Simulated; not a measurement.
W$_{14}$SeS$_{27}$: course of a relaxation

All numbers below come from DFT PBE+D3(BJ), scalar-relativistic, plane waves, PAW. (420 eV cutoff, 2×2×2 k-mesh, Gaussian smearing of 0.01 eV, no spin polarisation)

What was changed: Se on a S site (Wyckoff letter d), charge +0, atoms relaxed at the host's cell.

Spin–orbit coupling is left out, which can shift energies with elements as heavy as these.

In a supercell of 42 atoms the defect feels its periodic images.

Spin polarisation was left out.

Command:

```bash
dft run input.yaml --threads 4 --pin off --max-ram 10240MiB --backend cpu --events-out ev --progress --plain --runs-dir out
```

Input:

```yaml
crystal:
  lattice:
    - [-1.5770698836, -8.1946954965, 0.0]
    - [7.885349418, 2.7315651655, 0.0]
    - [0.0, 0.0, 12.1450302921]
  atoms:
    - { symbol: W, position: [0.4761904762, 0.0952380952, 0.7501964938] }
    - { symbol: W, position: [0.619047619, 0.5238095238, 0.7501964938] }
    - { symbol: W, position: [0.1904761905, 0.2380952381, 0.7501964938] }
    - { symbol: W, position: [0.7619047619, 0.9523809524, 0.7501964938] }
    - { symbol: W, position: [0.3333333333, 0.6666666667, 0.7501964938] }
    - { symbol: W, position: [0.9047619048, 0.380952381, 0.7501964938] }
    - { symbol: W, position: [0.0476190476, 0.8095238095, 0.7501964938] }
    - { symbol: W, position: [0.6666666667, 0.3333333333, 0.2498035062] }
    - { symbol: W, position: [0.8095238095, 0.7619047619, 0.2498035062] }
    - { symbol: W, position: [0.380952381, 0.4761904762, 0.2498035062] }
    - { symbol: W, position: [0.9523809524, 0.1904761905, 0.2498035062] }
    - { symbol: W, position: [0.5238095238, 0.9047619048, 0.2498035062] }
    - { symbol: W, position: [0.0952380952, 0.619047619, 0.2498035062] }
    - { symbol: W, position: [0.2380952381, 0.0476190476, 0.2498035062] }
    - { symbol: Se, position: [0.4761904762, 0.0952380952, 0.1201425056] }
    - { symbol: S, position: [0.619047619, 0.5238095238, 0.1201425056] }
    - { symbol: S, position: [0.1904761905, 0.2380952381, 0.1201425056] }
    - { symbol: S, position: [0.7619047619, 0.9523809524, 0.1201425056] }
    - { symbol: S, position: [0.3333333333, 0.6666666667, 0.1201425056] }
    - { symbol: S, position: [0.9047619048, 0.380952381, 0.1201425056] }
    - { symbol: S, position: [0.0476190476, 0.8095238095, 0.1201425056] }
    - { symbol: S, position: [0.6666666667, 0.3333333333, 0.6205429627] }
    - { symbol: S, position: [0.8095238095, 0.7619047619, 0.6205429627] }
    - { symbol: S, position: [0.380952381, 0.4761904762, 0.6205429627] }
    - { symbol: S, position: [0.9523809524, 0.1904761905, 0.6205429627] }
    - { symbol: S, position: [0.5238095238, 0.9047619048, 0.6205429627] }
    - { symbol: S, position: [0.0952380952, 0.619047619, 0.6205429627] }
    - { symbol: S, position: [0.2380952381, 0.0476190476, 0.6205429627] }
    - { symbol: S, position: [0.4761904762, 0.0952380952, 0.3794570373] }
    - { symbol: S, position: [0.619047619, 0.5238095238, 0.3794570373] }
    - { symbol: S, position: [0.1904761905, 0.2380952381, 0.3794570373] }
    - { symbol: S, position: [0.7619047619, 0.9523809524, 0.3794570373] }
    - { symbol: S, position: [0.3333333333, 0.6666666667, 0.3794570373] }
    - { symbol: S, position: [0.9047619048, 0.380952381, 0.3794570373] }
    - { symbol: S, position: [0.0476190476, 0.8095238095, 0.3794570373] }
    - { symbol: S, position: [0.6666666667, 0.3333333333, 0.8798574944] }
    - { symbol: S, position: [0.8095238095, 0.7619047619, 0.8798574944] }
    - { symbol: S, position: [0.380952381, 0.4761904762, 0.8798574944] }
    - { symbol: S, position: [0.9523809524, 0.1904761905, 0.8798574944] }
    - { symbol: S, position: [0.5238095238, 0.9047619048, 0.8798574944] }
    - { symbol: S, position: [0.0952380952, 0.619047619, 0.8798574944] }
    - { symbol: S, position: [0.2380952381, 0.0476190476, 0.8798574944] }
  host:
    lattice:
      - [3.1541397672, 0.0, 0.0]
      - [-1.5770698836, 2.7315651655, 0.0]
      - [0.0, 0.0, 12.1450302921]
    atoms:
      - { symbol: W, position: [0.3333333333, 0.6666666667, 0.7501964938] }
      - { symbol: W, position: [0.6666666667, 0.3333333333, 0.2498035062] }
      - { symbol: S, position: [0.3333333333, 0.6666666667, 0.1201425056] }
      - { symbol: S, position: [0.6666666667, 0.3333333333, 0.6205429627] }
      - { symbol: S, position: [0.3333333333, 0.6666666667, 0.3794570373] }
      - { symbol: S, position: [0.6666666667, 0.3333333333, 0.8798574944] }
basis:
  ecutwfc: 420
  xc_grid: 2
kpoints:
  mp_grid: { grid: [2, 2, 2], shift: [0.0, 0.0, 0.0] }
hamiltonian:
  xc: pbe
  dispersion: d3bj
scf:
  occupations: { method: gaussian, width: 0.01 }
output:
  forces: true
  stress: false
  eigenvalues: true
  charged_corrections:
    defect_position: [0.47619048, 0.0952381, 0.12014251]
    epsilon: [[14.1706, 0.0, 0.0], [0.0, 14.1706, 0.0], [0.0, 0.0, 6.6521]]
relax:
  adjacent_minimum: "off"
  f_tol: 0.025
  max_steps: 45
```

F is the free energy.

Steps:

| step | F − F(1) (eV) | largest force component (eV/Å) |
| --- | --- | --- |
| 1 | 0.0000 | 3.283 |
| 2 | -0.1974 | 1.067 |
| 3 | -0.2160 | 0.364 |
| 4 | -0.2748 | 0.136 |
| 5 | -0.2765 | 0.011 |
| 6 | -0.2765 | 0.011 |

Relaxed structure:

```cif
data_structure
_symmetry_space_group_name_H-M 'P 1'
_symmetry_Int_Tables_number 1
_cell_length_a 8.3451
_cell_length_b 8.3451
_cell_length_c 12.1450
_cell_angle_alpha 90.000
_cell_angle_beta 90.000
_cell_angle_gamma 120.000
_cell_volume 732.47
loop_
_atom_site_label
_atom_site_type_symbol
_atom_site_fract_x
_atom_site_fract_y
_atom_site_fract_z
_atom_site_occupancy
W1 W 0.47619 0.09524 0.74958 1
W2 W 0.61900 0.52397 0.74939 1
W3 W 0.19039 0.23821 0.74941 1
W4 W 0.76211 0.95242 0.74939 1
W5 W 0.33321 0.66647 0.74941 1
W6 W 0.90496 0.38103 0.74941 1
W7 W 0.04746 0.80932 0.74939 1
W8 W 0.66842 0.33559 0.25094 1
W9 W 0.80952 0.76190 0.25181 1
W10 W 0.38078 0.47576 0.25141 1
W11 W 0.95213 0.19065 0.25141 1
W12 W 0.52431 0.90300 0.25094 1
W13 W 0.09566 0.61930 0.25141 1
W14 W 0.23584 0.04712 0.25094 1
Se1 Se 0.47619 0.09524 0.10817 1
S1 S 0.61944 0.52534 0.12167 1
S2 S 0.18931 0.23844 0.12155 1
S3 S 0.76304 0.95198 0.12167 1
S4 S 0.33299 0.66516 0.12155 1
S5 S 0.90627 0.38212 0.12155 1
S6 S 0.04608 0.80839 0.12167 1
S7 S 0.66659 0.33324 0.61985 1
S8 S 0.80952 0.76190 0.61970 1
S9 S 0.38091 0.47614 0.61973 1
S10 S 0.95238 0.19052 0.61973 1
S11 S 0.52379 0.90483 0.61985 1
S12 S 0.09528 0.61905 0.61973 1
S13 S 0.23818 0.04764 0.61985 1
S14 S 0.47619 0.09524 0.37860 1
S15 S 0.61883 0.52363 0.38123 1
S16 S 0.19006 0.23794 0.38107 1
S17 S 0.76194 0.95259 0.38123 1
S18 S 0.33349 0.66641 0.38107 1
S19 S 0.90502 0.38136 0.38107 1
S20 S 0.04779 0.80949 0.38123 1
S21 S 0.66716 0.33398 0.87890 1
S22 S 0.80952 0.76190 0.87915 1
S23 S 0.38092 0.47617 0.87919 1
S24 S 0.95239 0.19051 0.87919 1
S25 S 0.52396 0.90427 0.87890 1
S26 S 0.09526 0.61904 0.87919 1
S27 S 0.23745 0.04747 0.87890 1
```

The run converged. The run took 86 s on 4 threads of Arm Neoverse V2, with other jobs on the host, peak memory 3.2 GiB.